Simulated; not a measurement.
## Density of states of CaGaSiH

```cif
data_structure
_symmetry_space_group_name_H-M 'P 1'
_symmetry_Int_Tables_number 1
_cell_length_a 4.0911
_cell_length_b 4.0911
_cell_length_c 4.7628
_cell_angle_alpha 90.000
_cell_angle_beta 90.000
_cell_angle_gamma 120.000
_cell_volume 69.04
loop_
_atom_site_label
_atom_site_type_symbol
_atom_site_fract_x
_atom_site_fract_y
_atom_site_fract_z
_atom_site_occupancy
Ca1 Ca 0.33333 0.66667 0.00000 1
Ga1 Ga 0.00000 0.00000 0.55680 1
Si1 Si 0.66667 0.33333 0.43370 1
H1 H 0.00000 0.00000 0.92500 1
```

The runs use the primitive cell with vectors (4.091, 0.000, 0.000), (-2.046, 3.543, 0.000), (0.000, 0.000, 4.763) Å, to which the k mesh refers.

The cell is COD entry 4124017, as deposited and not checked against the literature; nothing was relaxed.

Theory: DFT, PBEsol, all-electron LAPW, scalar-relativistic.

Numerical set-up: a Γ-centred 8×8×6 k mesh, Fermi–Dirac smearing of 0.02 eV, basis error target 1 meV/atom, no spin polarisation.

States per eV and cell, averaged over 0.4 eV, from -9.7 to 1.7 eV, with energies (bin centres) from the valence-band top; empty bins are left out. The partial columns, the largest 4 alone, are projections on Löwdin-orthogonalised atomic shells (those that the program's projection atoms carry: the occupied ones and, for some elements, an empty d or f shell; other empty shells have no column), summed over atoms of an element. Weights on diffuse s and p shells depend on that basis and aren't pure angular character.

```
E (eV)  total  Si 3p  Ga 4p  H 1s  Si 3s
  -9.6   0.74   0.06   0.09  0.04   0.24
  -9.2   0.79   0.08   0.11  0.05   0.25
  -8.8   0.97   0.11   0.14  0.08   0.29
  -8.4   1.13   0.14   0.16  0.10   0.33
  -8.0   0.38   0.05   0.05  0.04   0.10
  -7.2   0.46   0.05   0.12  0.04   0.16
  -6.8   1.31   0.17   0.34  0.18   0.36
  -6.4   1.43   0.15   0.39  0.34   0.29
  -6.0   0.98   0.09   0.27  0.28   0.20
  -5.6   0.47   0.04   0.12  0.15   0.10
  -5.2   0.29   0.02   0.08  0.11   0.06
  -4.8   0.72   0.16   0.25  0.22   0.02
  -4.4   0.92   0.26   0.31  0.21   0.03
  -4.0   1.12   0.38   0.39  0.20   0.03
  -3.6   1.40   0.50   0.48  0.23   0.04
  -3.2   1.11   0.43   0.39  0.12   0.03
  -2.8   1.18   0.52   0.43  0.07   0.04
  -2.4   1.37   0.68   0.50  0.03   0.04
  -2.0   1.81   1.08   0.44  0.05   0.04
  -1.6   2.16   1.33   0.35  0.14   0.05
  -1.2   2.47   1.54   0.31  0.25   0.04
  -0.8   0.63   0.35   0.13  0.08   0.01
  -0.4   0.15   0.08   0.02  0.03   0.00
   0.0   0.00   0.00   0.00  0.00   0.00
   0.4   0.17   0.01   0.05  0.00   0.02
   0.8   0.77   0.07   0.22  0.05   0.06
   1.2   1.47   0.16   0.35  0.08   0.12
   1.6   2.72   0.38   0.49  0.11   0.19
```

(1) Which of the resolved shells contributes most in the top eV of the valence band?

Answers

(1) Si 3p, with 55 % of all states there; Ga 4p follows with 19 %.

The run behind this (4 atoms in its input) took 1.7 min of wall time on one thread of Arm Neoverse V2, with a peak memory of 0.51 GiB. Launch command: `dft run input.yaml --threads 1 --pin off --max-ram 4096MiB --backend cpu --events-out ev --progress --plain --runs-dir out`. The host was shared with other jobs. The program was a development build.
